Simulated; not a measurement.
Level of theory: DFT PBE, scalar-relativistic, plane waves, PAW. Settings: cutoff 420 eV, Γ-centred meshes spaced at most about 0.3 Å⁻¹, and about 0.25 Å⁻¹ or finer for metals (2π included), Gaussian smearing. No spin polarisation.

Each guess is relaxed in cell and atoms at zero pressure, on a coarse mesh first where it starts far from rest and then on a converged one. The steps can't lower the symmetry of the start, but it can rise. Energies are static (0 K, no zero-point motion).

Two unrelaxed guesses for BPd3:

Guess 1.

```
B Pd
1.0
     3.71975    0.00000    0.00000
     0.00000    3.71975    0.00000
     0.00000    0.00000    3.71975
B Pd
1 3
Direct
  0.00000 0.00000 0.00000
  0.50000 0.50000 0.00000
  0.50000 0.00000 0.50000
  0.00000 0.50000 0.50000
```

Guess 2.

```
B Pd
1.0
     3.82197    0.00000    0.00000
    -1.91099    3.30993    0.00000
     0.00000    0.00000    4.08129
B Pd
1 3
Direct
  0.00000 0.00000 0.00000
  0.00000 0.00000 0.50000
  0.33333 0.66667 0.00000
  0.66667 0.33333 0.00000
```

**Question.** Which guess leads to the lower structure, and by how much?

**Answer.** Guess 2 ends lower, by 60 meV/atom. Guess 1: Pm-3m at 12.9 Å³/atom → Pm-3m (Cu3Au (L1_2) type) at 13.4 Å³/atom; Guess 2: P6/mmm at 12.9 Å³/atom → P6/mmm at 15.8 Å³/atom. Counting Pd atoms around B (those within 1.25 times the shortest such distance or 1.15 times the sum of covalent radii; a plus sign parts nearer from farther groups; the shortest distance is added where it is long for a bond), the end of guess 1 has B 12 from 2.7 Å and the end of guess 2 has B 2+6. End of guess 1. Conventional cell: a = 3.771 Å. Around B lie 12 Pd at 2.67 Å; Pd is surrounded by 4 B at 2.67 Å and 8 Pd at 2.67 Å. End of guess 2. Conventional cell: a = 4.267 Å, c = 4.002 Å. Around B lie 2 Pd at 2.00 Å and 6 Pd at 2.46 Å; around Pd on a site of symmetry 6/mmm lie 2 B at 2.00 Å; Pd on a site of symmetry -6m2 is surrounded by 3 Pd at 2.46 Å and 3 B at 2.46 Å.

Ends held by symmetry can be saddle points. Neither end is the lowest form computed: that has space group Pnma (No. 62), is reached from a cell as deposited in COD and lies 0.63 eV/atom below the better end. Even the lowest of the cells shown lies +0.37 eV/atom against the elements. Some structure types and database cells were kept out of the candidates from the start, so a known form may be missing.
